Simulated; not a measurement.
# Varying the input for ZnPt

The reference input for the program (plane-wave DFT with PAW):

```yaml
crystal:
  lattice:
    - [2.864, 0.0, 0.0]
    - [0.0, 2.864, 0.0]
    - [0.0, 0.0, 3.51]
  atoms:
    - { symbol: Zn, position: [0.5, 0.5, 0.5] }
    - { symbol: Pt, position: [0.0, 0.0, 0.0] }
basis:
  ecutwfc: 420
kpoints:
  mp_grid: { grid: [6, 6, 4] }
hamiltonian:
  xc: pbe
scf:
  occupations: { method: gaussian, width: 0.1 }
output:
  forces: true
  stress: true
  eigenvalues: true
```

Command:

```bash
dft run input.yaml --threads 1 --pin off --max-ram 1331MiB --backend cpu --events-out ev --progress --plain --runs-dir out
```

The run converges in 6 SCF iterations on 30 irreducible k-points: pressure 1.92 GPa, no gap.

These settings were drawn at random to show what each does; none of the numbers is a converged property of the crystal. Each trial's input is given as a difference from the reference's; energies are extrapolated to zero smearing where there is one, and pressure is positive in compression. Charged cells sit in a uniform background, and their pressures hang on that convention.

**Question.** Trial 1:

```diff
-basis:
-  ecutwfc: 420
+basis: {}
 scf:
-  occupations: { method: gaussian, width: 0.1 }
+  occupations: { method: cold, width: 0.096 }
```

What happens?

**Answer.** The run converges in 5 SCF iterations on 30 irreducible k-points: energy 0.01 meV per atom below the reference, pressure 1.91 GPa, no gap.

**Question.** Trial 2:

```diff
+total_charge: 0.25
 kpoints:
-  mp_grid: { grid: [6, 6, 4] }
+  mp_grid: { grid: [3, 1, 4] }
 scf:
+  n_extra_bands: 20
```

How does this run end?

**Answer.** The run converges in 8 SCF iterations on 6 irreducible k-points: pressure -1.33 GPa (with the neutralising background of the charged cell), no gap. It warns that the mesh lowers the symmetry.

**Question.** Trial 3:

```diff
 hamiltonian:
+  hubbard:
+    sites: [{ species: Pt, l: d, u: 7.9, j: 0.41 }]
+    projectors: ortho-atomic
```

What happens?

**Answer.** The run converges in 8 SCF iterations on 30 irreducible k-points: pressure 2.94 GPa, no gap. It warns that the count of filled bands differs between k-points. Under a U the state reached may not be the lowest.

**Question.** Trial 4:

```diff
 kpoints:
-  mp_grid: { grid: [6, 6, 4] }
+  mp_grid: { kspacing: 1.4 }
+  band_path: { path: [VBM, CBM], npoints: 5 }
 scf:
-  occupations: { method: gaussian, width: 0.1 }
+  occupations: { method: fermi_dirac, width: "3000 K" }
```

How does this run end?

**Answer.** The run converges in 8 SCF iterations on 6 irreducible k-points: energy 813 meV per atom above the reference, pressure 10.59 GPa, no gap.

**Question.** Trial 5:

```diff
-basis:
-  ecutwfc: 420
+basis: {}
 scf:
+  max_iter: 71
+phonons:
+  method: fd
```

What happens?

**Answer.** The program refuses the input:

```text
Error: invalid value for `phonons.supercell`: required by the finite-displacement method on a deck with neither qmesh nor qpoints — the diagonal repeat sets the real-space truncation of the force constants; set supercell: [n1, n2, n3], or qmesh: [n1, n2 …
```

Next try, with these keys changed back:

```diff
-phonons:
-  method: fd
```

The run converges in 6 SCF iterations on 30 irreducible k-points: the reference's energy to 0.01 meV per atom, pressure 1.92 GPa, no gap.

**Question.** Trial 6:

```diff
 basis:
+  ecutrho_ratio: 4
 scf:
-  occupations: { method: gaussian, width: 0.1 }
+  occupations: { method: methfessel_paxton }
```

What happens?

**Answer.** The run converges in 6 SCF iterations on 30 irreducible k-points: energy 0.08 meV per atom above the reference, pressure 1.92 GPa, no gap.

**Question.** Trial 7 (volume scaled):

```diff
 crystal:
   lattice:
-    - [2.864, 0.0, 0.0]
-    - [0.0, 2.864, 0.0]
-    - [0.0, 0.0, 3.51]
+    - [2.6329747033, 0.0, 0.0]
+    - [0.0, 2.6329747033, 0.0]
+    - [0.0, 0.0, 3.2268649471]
 basis:
-  ecutwfc: 420
+  ecutwfc: "46 Ry"
 kpoints:
-  mp_grid: { grid: [6, 6, 4] }
+  mp_grid: { grid: [4, 1, 5] }
+  band_path: { path: [[0, 0, 0], [0.5, 0, 0], [0.5, 0.5, 0.5]], npoints: 4 }
 hamiltonian:
-  xc: pbe
+  xc: pw92
+  dispersion: d3bj
 scf:
-  occupations: { method: gaussian, width: 0.1 }
+  occupations: { method: fermi_dirac, width: "100 K" }
```

What happens?

**Answer.** The run converges in 12 SCF iterations on 9 irreducible k-points: pressure 56.23 GPa, no gap. It warns that the dispersion damping is borrowed from another functional; that the mesh lowers the symmetry.

**Question.** Trial 8:

```diff
 basis:
-  ecutwfc: 420
+  ecutwfc: 430
 scf:
-  occupations: { method: gaussian, width: 0.1 }
+  occupations: { method: fermi_dirac, width: 0.12 }
+  mixing: { beta: 0.045 }
+  initial_density: { chi_scale: 0, normalization: atom }
+  max_iter: 66
```

What does the program give?

**Answer.** The run converges in 9 SCF iterations on 30 irreducible k-points: energy 0.10 meV per atom below the reference, pressure 2.04 GPa, no gap.

Time and hardware: 9 of the runs behind this (inputs of 2 atoms) took 4 to 23 s of wall time each (median 5.5 s), on one thread (processor not recorded). Among them: PBE+U single point, 5.1 s; PBE single point (7 runs), 4 to 23 s each. Each time covers all that its run computed. The program was a development build.
